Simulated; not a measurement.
# CuCl: lattice vibrations

Aim: phonons by finite displacements on a 1×1×1 mesh of wavevectors, at three volumes, and the mode Grüneisen parameters. Runs: reference run (LAPW); volume scaled by 0.985 (LAPW); volume scaled by 1.015 (LAPW); mode Grüneisen parameters (LAPW). Companion runs by PAW are cited.

Computed with an electronic-structure code (DFT PBEsol, all-electron LAPW, scalar-relativistic unless said, unless a step's input says otherwise).

### Step 1. The starting structure

Symmetry: P6_3mc, No. 186, hexagonal system. Conventional cell: a = 3.717 Å, b = 3.717 Å, c = 6.182 Å, α = 90.00°, β = 90.00°, γ = 120.00°. Cu (site symmetry 3m) has 4 Cl at 2.27 to 2.30 Å in its first shell of neighbours. Cl (site symmetry 3m) has 4 Cu at 2.27 to 2.30 Å in its first shell of neighbours.

Coordinates:

```
CELL_PARAMETERS angstrom
3.71700 0.00000 0.00000
-1.85850 3.21902 0.00000
0.00000 0.00000 6.18205
ATOMIC_POSITIONS crystal
Cu 0.33333 0.66667 0.00865
Cu 0.66667 0.33333 0.50865
Cl 0.33333 0.66667 0.37635
Cl 0.66667 0.33333 0.87635
```

Cartesian axes are those of the input's lattice vectors. The structure goes back to a database entry.

### Step 2. Reference run, LAPW

input.yaml reads:

```yaml
crystal:
  lattice:
    - [3.71700414573, 0.0, 0.0]
    - [-1.85850207287, 3.21902001618, 0.0]
    - [0.0, 0.0, 6.1820501034]
  atoms:
    - { symbol: Cu, position: [0.333333333333, 0.666666666667, 0.008645612225] }
    - { symbol: Cu, position: [0.666666666667, 0.333333333333, 0.508645612225] }
    - { symbol: Cl, position: [0.333333333333, 0.666666666667, 0.376354387775] }
    - { symbol: Cl, position: [0.666666666667, 0.333333333333, 0.876354387775] }
kpoints:
  mp_grid: { grid: [6, 6, 4] }
scf:
  occupations: { method: fixed }
hamiltonian:
  xc: pbesol
  pseudopotentials: { kind: all_electron, lapw: { basis_error: 0.0005 } }
phonons:
  supercell: [1, 1, 1]
```

On the command line:

```sh
dft run input.yaml --threads 1 --pin off --max-ram 3072MiB --backend cpu --events-out ev --progress --plain --runs-dir out
```

The program printed, shortened:

```text
LAPW: plane waves up to 9.614 Å⁻¹, error target 5.0e-4 eV per atom; small_component_spin mean_spin; Cl in spheres of 0.983 Å, 15 of its electrons in bands, Dirac shells []; Cu in spheres of 1.222 Å, 19 of its electrons in bands, Dirac shells [] (how accurate: [...]
Pseudopotentials: kind: all_electron
Pseudopotential: Cu, LAPW, valence charge 19, lapw/all_electron/scalar/gaussian/Cu, Koelling and Harmon's equation, gaussian nucleus
Pseudopotential: Cl, LAPW, valence charge 15, lapw/all_electron/scalar/gaussian/Cl, Koelling and Harmon's equation, gaussian nucleus
Functional definition: PBEsol
[...]
davidson cushion auto → on  (no smearing: the cushion is to keep the highest requested band from converging to the state above it; pin scf.eigensolver.cushion to override)
Crystal: 4 atoms, lattice volume = 73.969 Å³
Basis set: ecut = 352.1536807317185 eV, 1099 PW (Γ), exchange–correlation at level 2
Bands: 41, of which v1, the nominal top of the filled ones, is band 34 counted from 1 (33 counted from 0)
Symmetry: 12 space group operations
k-points: 21 of 144 (time reversal used)
[...]
SCF iter   1: F=—  HF=-115076.515065 eV  |F-HF|=—  |Δ(HF+E_count)|=         —  Δρ=2.73e-2  dr2=6.90e-1  ethr=1.01e-3  ⟨swp⟩=2.0  Hψ=5902  notcnv=0
[...]
the basis was enlarged: its passes take 384.4 KiB over the memory plan, 1 of 1 planned eigensolver slots
[...]
Symmetry: 2 space group operations
[...]
SCF iter   9: F=-115075.972441 eV  HF=-115075.972441 eV  |F-HF|=2.91e-11  |Δ(HF+E_count)|=  5.97e-10  Δρ=2.95e-7  dr2=1.65e-10  ethr=6.68e-12 (applied; sched 2.14e-12)  ⟨swp⟩=3.0  Hψ=5895  notcnv=0
[...]
SCF converged after 11 iterations
Free energy (F): -115075.972631 eV
[...]
E sigma→0 (E₀):  -115075.972631 eV
Fermi energy:    8.516171 eV
[...]
--- Forces (eV/Å), atoms counted from 1 ---
  atom   1  Cu     0.00000000    -0.00000000     0.00193984
  atom   2  Cu    -0.00000000     0.00000000     0.00193984
  atom   3  Cl     0.00000000    -0.00000000    -0.00193973
  atom   4  Cl    -0.00000000     0.00000000    -0.00193973
[...]
--- Band table (eV; the first three rows and the last of 21) ---
[...]
--- Phonons: 4 displaced members + reference (amplitude 0.01 Å, Σ member SCF iterations 34) ---
  symmetry images taken by strict's conditions (phonons.symmetry_images: auto; settled by no image being taken that strict refuses)
  ASR residual: 1.105e-3 → 0.000e0 eV/Å²; symmetrization residual: 9.085e-4 eV/Å²
  largest component of a force at the reference: 1.9e-3 eV/Å
  ASR residual per site (eV/Å²): 1.10e-3 1.10e-3 5.46e-4 5.46e-4
  Γ frequencies (cm⁻¹): 0.00 0.00 0.00 36.14 36.14 120.09 165.55 165.55 182.82 195.58 195.58 273.79
  density of states and harmonic sums: on the 19×19×10 q-mesh, interpolated from the force constants of a 1×1×1 supercell (no non-analytic term)
  largest difference from the sums on the solved wave vectors: F 4.94e-1 eV, S 7.53e-4 and C_V 2.58e-4 eV/K
[...]
```

Wall time 6.5 min (1 thread of Arm Neoverse V2, shared host); peak memory 0.6 GiB.

Wavenumbers in cm⁻¹ (negative: unstable):

| q | modes |
| --- | --- |
| Γ | 0.0 0.0 0.0 36.1 36.1 120.1 165.6 165.6 182.8 195.6 195.6 273.8 |

### Step 3. Volume scaled by 0.985, LAPW

input.yaml reads:

```yaml
crystal:
  lattice:
    - [3.6983254177, 0.0, 0.0]
    - [-1.84916270885, 3.20284376319, 0.0]
    - [0.0, 0.0, 6.15098400068]
  atoms:
    - { symbol: Cu, position: [0.333333333333, 0.666666666667, 0.008719814968] }
    - { symbol: Cu, position: [0.666666666667, 0.333333333333, 0.508719814968] }
    - { symbol: Cl, position: [0.333333333333, 0.666666666667, 0.376280185032] }
    - { symbol: Cl, position: [0.666666666667, 0.333333333333, 0.876280185032] }
kpoints:
  mp_grid: { grid: [6, 6, 4] }
scf:
  occupations: { method: fixed }
hamiltonian:
  xc: pbesol
  pseudopotentials: { kind: all_electron, lapw: { basis_error: 0.0005 } }
phonons:
  supercell: [1, 1, 1]
```

On the command line:

```sh
dft run input.yaml --threads 1 --pin off --max-ram 3072MiB --backend cpu --events-out ev --progress --plain --runs-dir out
```

The program printed, shortened:

```text
LAPW: plane waves up to 9.675 Å⁻¹, error target 5.0e-4 eV per atom; small_component_spin mean_spin; Cl in spheres of 0.978 Å, 15 of its electrons in bands, Dirac shells []; Cu in spheres of 1.215 Å, 19 of its electrons in bands, Dirac shells [] (how accurate: [...]
[... 4 set-up lines as earlier in the session ...]
[...]
davidson cushion auto → on  (no smearing: the cushion is to keep the highest requested band from converging to the state above it; pin scf.eigensolver.cushion to override)
Crystal: 4 atoms, lattice volume = 72.859 Å³
[...]
  atom   2  Cu     0.00000000    -0.00000000     0.00016203
  atom   3  Cl     0.00000000     0.00000000    -0.00016206
  atom   4  Cl    -0.00000000    -0.00000000    -0.00016206
[...]
--- Band table (eV; the first three rows and the last of 21) ---
[...]
--- Phonons: 4 displaced members + reference (amplitude 0.01 Å, Σ member SCF iterations 35) ---
  symmetry images taken by strict's conditions (phonons.symmetry_images: auto; settled by no image being taken that strict refuses)
  ASR residual: 1.031e-3 → 0.000e0 eV/Å²; symmetrization residual: 9.333e-4 eV/Å²
  largest component of a force at the reference: 1.6e-4 eV/Å
  ASR residual per site (eV/Å²): 1.03e-3 1.03e-3 6.36e-4 6.36e-4
  Γ frequencies (cm⁻¹): 0.00 0.00 0.00 33.66 33.66 123.47 174.39 174.39 193.34 204.23 204.23 282.20
  density of states and harmonic sums: on the 19×19×10 q-mesh, interpolated from the force constants of a 1×1×1 supercell (no non-analytic term)
  largest difference from the sums on the solved wave vectors: F 4.68e-1 eV, S 7.27e-4 and C_V 2.58e-4 eV/K
[...]
```

Run time: 6.4 min. Hardware: 1 thread of Arm Neoverse V2, shared host; peak memory 0.59 GiB.

Wavenumbers in cm⁻¹ (negative: unstable):

| q | modes |
| --- | --- |
| Γ | 0.0 0.0 0.0 33.7 33.7 123.5 174.4 174.4 193.3 204.2 204.2 282.2 |

### Step 4. Volume scaled by 1.015, LAPW

input.yaml reads:

```yaml
crystal:
  lattice:
    - [3.73549700808, 0.0, 0.0]
    - [-1.86774850404, 3.23503530475, 0.0]
    - [0.0, 0.0, 6.21280707785]
  atoms:
    - { symbol: Cu, position: [0.333333333333, 0.666666666667, 0.008645612225] }
    - { symbol: Cu, position: [0.666666666667, 0.333333333333, 0.508645612225] }
    - { symbol: Cl, position: [0.333333333333, 0.666666666667, 0.376354387775] }
    - { symbol: Cl, position: [0.666666666667, 0.333333333333, 0.876354387775] }
kpoints:
  mp_grid: { grid: [6, 6, 4] }
scf:
  occupations: { method: fixed }
hamiltonian:
  xc: pbesol
  pseudopotentials: { kind: all_electron, lapw: { basis_error: 0.0005 } }
phonons:
  supercell: [1, 1, 1]
```

On the command line:

```sh
dft run input.yaml --threads 1 --pin off --max-ram 3072MiB --backend cpu --events-out ev --progress --plain --runs-dir out
```

The program printed, shortened:

```text
LAPW: plane waves up to 9.560 Å⁻¹, error target 5.0e-4 eV per atom; small_component_spin mean_spin; Cl in spheres of 0.988 Å, 15 of its electrons in bands, Dirac shells []; Cu in spheres of 1.228 Å, 19 of its electrons in bands, Dirac shells [] (how accurate: [...]
[... 4 set-up lines as earlier in the session ...]
[...]
davidson cushion auto → on  (no smearing: the cushion is to keep the highest requested band from converging to the state above it; pin scf.eigensolver.cushion to override)
Crystal: 4 atoms, lattice volume = 75.078 Å³
[...]
  atom   2  Cu    -0.00000000    -0.00000000     0.00096905
  atom   3  Cl     0.00000000     0.00000000    -0.00096882
  atom   4  Cl    -0.00000000    -0.00000000    -0.00096882
[...]
--- Band table (eV; the first three rows and the last of 21) ---
[...]
--- Phonons: 4 displaced members + reference (amplitude 0.01 Å, Σ member SCF iterations 34) ---
  symmetry images taken by strict's conditions (phonons.symmetry_images: auto; settled by no image being taken that strict refuses)
  ASR residual: 1.073e-3 → 0.000e0 eV/Å²; symmetrization residual: 8.672e-4 eV/Å²
  largest component of a force at the reference: 9.7e-4 eV/Å
  ASR residual per site (eV/Å²): 1.07e-3 1.07e-3 5.07e-4 5.07e-4
  Γ frequencies (cm⁻¹): 0.00 0.00 0.00 37.97 37.97 116.95 156.51 156.51 173.05 186.92 186.92 266.09
  density of states and harmonic sums: on the 19×19×10 q-mesh, interpolated from the force constants of a 1×1×1 supercell (no non-analytic term)
  largest difference from the sums on the solved wave vectors: F 5.18e-1 eV, S 7.76e-4 and C_V 2.58e-4 eV/K
[...]
```

It took 6 min on 1 thread of Arm Neoverse V2, shared host; peak memory 0.59 GiB.

Wavenumbers in cm⁻¹ (negative: unstable):

| q | modes |
| --- | --- |
| Γ | 0.0 0.0 0.0 38.0 38.0 117.0 156.5 156.5 173.1 186.9 186.9 266.1 |

### Step 5. Mode Grüneisen parameters, LAPW

These follow from the three phonon runs above, mode by mode: γ = −d ln ω / d ln V.

| q | wavenumber (cm⁻¹) | γ |
| --- | --- | --- |
| Γ | 36.1 ×2 | -3.94 |
| Γ | 120.1 | 1.81 |
| Γ | 165.6 ×2 | 3.60 |
| Γ | 182.8 | 3.71 |
| Γ | 195.6 ×2 | 2.95 |
| Γ | 273.8 | 1.96 |

### Step 6. Side by side

PAW rows come from companion runs at the same settings.

| run | volume (Å³/atom) | lowest on the mesh (cm⁻¹) | highest on the mesh, without the LO shift (cm⁻¹) | zero-point energy (meV/atom) |
| --- | --- | --- | --- | --- |
| reference run, LAPW | 18.492 | 0.0 | 273.8 | 24.9 |
| volume scaled by 0.985, LAPW | 18.215 | 0.0 | 282.2 | 25.9 |
| volume scaled by 1.015, LAPW | 18.770 | 0.0 | 266.1 | 23.9 |
| reference run, PAW | 18.492 | 0.0 | 274.0 | 24.9 |
| volume scaled by 0.985, PAW | 18.215 | 0.0 | 282.4 | 26.0 |
| volume scaled by 1.015, PAW | 18.770 | 0.0 | 266.3 | 23.9 |
| linear response at the zone centre with the field response, PAW | 18.492 | 0.0 | 273.9 | – |

Optical modes at Γ (point group 6mm), without the LO shift:

| cm⁻¹ | modes | symmetry | active in | moves most |
| --- | --- | --- | --- | --- |
| 36.1 | 2 | E2 | Raman | Cu |
| 120.1 | 1 | B1 | silent | Cu |
| 165.6 | 2 | E1 | infrared and Raman | Cl |
| 182.8 | 1 | A1 | infrared and Raman | Cl |
| 195.6 | 2 | E2 | Raman | Cl |
| 273.8 | 1 | B1 | silent | Cl |

### Step 7. What came out

| quantity | value |
| --- | --- |
| highest mode on the mesh, without the LO shift (LAPW) | 274 cm⁻¹ |
| optical modes at Γ | 36 (E2), 120 (B1), 166 (E1), 183 (A1), 196 (E2), 274 (B1) cm⁻¹ |
| mean Grüneisen parameter at 300 K (LAPW) | 1.34 |

In words: No mode at Γ is unstable, and no other wavevector was sampled; the highest lies at 274 cm⁻¹ by LAPW. Weighted by heat capacity at 300 K the mean Grüneisen parameter of the sampled modes is 1.34; optical modes at Γ alone don't fix the expansion. Some modes have negative γ and soften under compression. PAW differs from LAPW by at most 0.5 cm⁻¹. Each set of modes is computed in the harmonic approximation. Cautions: zone-boundary modes aren't tested.

A log calls its force constants unconverged on the k mesh, so modes and the static dielectric constant formed from them are rough.
